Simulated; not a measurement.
**Random displacements in TiSi**

Method: DFT r2SCAN, scalar-relativistic, plane waves, PAW. Cutoff 500 eV, Γ-centred 12×6×10 k-points, Gaussian smearing of 0.15 eV. No spin polarisation. Energies are free energies at this smearing, counted from the undisturbed cell; pressure is positive in compression.

The undisturbed cell (relaxed at this level; it needn't be the usual structure):

```
CELL_PARAMETERS angstrom
3.62650 0.00000 0.00000
0.00000 7.61547 0.00000
0.00000 0.00000 4.16785
ATOMIC_POSITIONS crystal
Ti 0.00000 0.50000 0.05075
Ti 0.50000 0.50000 0.55075
Ti 0.50000 0.00000 0.55075
Ti 0.00000 0.00000 0.05075
Si 0.00000 0.75000 0.55075
Si 0.00000 0.25000 0.55075
Si 0.50000 0.25000 0.05075
Si 0.50000 0.75000 0.05075
```

After a displacement of all atoms with no net shift and a strain of the cell, the run gives ΔE = 218.6 meV/atom; stress (xx, yy, zz, yz, xz, xy; compression positive) (-15.94, -18.29, -15.93, 0.22, -1.16, 2.60) GPa.

| atom | Fx (eV/Å) | Fy | Fz |
| --- | --- | --- | --- |
| Ti1 | -0.224 | -0.202 | -0.283 |
| Ti2 | 0.127 | 0.156 | 0.255 |
| Ti3 | -0.153 | 0.000 | -0.026 |
| Ti4 | 0.197 | -0.070 | -0.007 |
| Si5 | 0.066 | 0.189 | 0.072 |
| Si6 | -0.150 | -0.212 | -0.027 |
| Si7 | 0.048 | 0.038 | 0.022 |
| Si8 | 0.089 | 0.101 | -0.007 |

Task: Which displacements (Å, in the unstrained cell) and strain were applied?

Result:
| atom | ux | uy | uz |
| --- | --- | --- | --- |
| Ti1 | 0.06 | 0.01 | 0.05 |
| Ti2 | 0.03 | -0.04 | -0.01 |
| Ti3 | -0.02 | 0.03 | 0.00 |
| Ti4 | -0.05 | 0.00 | -0.01 |
| Si5 | -0.02 | -0.02 | -0.02 |
| Si6 | 0.04 | 0.02 | 0.02 |
| Si7 | -0.01 | 0.00 | -0.02 |
| Si8 | -0.02 | -0.01 | -0.01 |
Strain (Voigt, engineering shear): (0.1211, 0.0593, 0.0119, -0.0433, 0.0239, -0.0887).

Cost: 1 run of about 3.7 core-minutes, on Intel Xeon 6975P-C (Granite Rapids) (shared hosts).